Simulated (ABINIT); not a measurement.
The system is LaAg.

```
La Ag
1.0
     3.76000    0.00000    0.00000
     0.00000    3.76000    0.00000
     0.00000    0.00000    3.76000
La Ag
1 1
Direct
  0.50000 0.50000 0.50000
  0.00000 0.00000 0.00000
```

| Property | Result |
| --- | --- |
| Program | ABINIT 10.8.3 (patched build) |
| Task | single point |
| Functional | PBE |
| Potentials or basis | JTH PAW PBE v2.0 |
| Cutoff | 544 eV |
| k mesh | 7 × 7 × 7 |
| Occupations | fermi-dirac, width 0.05 eV |
| Spin | no spin polarisation |

On this cell: pressure 3.3 GPa; largest force zero by symmetry; band gap on the k mesh none (metal or under the smearing width).

The same run follows on a disturbed copy (atoms moved at random, drawn with an rms of 0.05 Å):

```
La Ag
1.0
     3.76000    0.00000    0.00000
     0.00000    3.76000    0.00000
     0.00000    0.00000    3.76000
La Ag
1 1
Direct
  0.49446 0.48758 0.49158
  0.00205 0.00561 0.00490
```

Question: What does the disturbed cell give?

Answer: The energy (extrapolated to zero smearing) moves by +5.0 meV/atom; pressure 3.4 GPa; largest force 0.227 eV/Å; band gap on the k mesh none (metal or under the smearing width).

Forces in eV/Å, atoms in the order of the input:
```
La   0.070  0.174  0.127
Ag  -0.070 -0.174 -0.127
```

Stress tensor (GPa, compression positive):
```
3.38 0.05 0.04
0.05 3.33 0.09
0.04 0.09 3.36
```

Cost: of two timed runs behind this (PBE single point; inputs of 2 atoms), the shorter took 19 s of wall time and the longer 2.2 min, on one thread of Arm Neoverse V2. Launch command: `abinit run.abi > log 2>&1`. The hosts were shared with other jobs, which can slow a run.
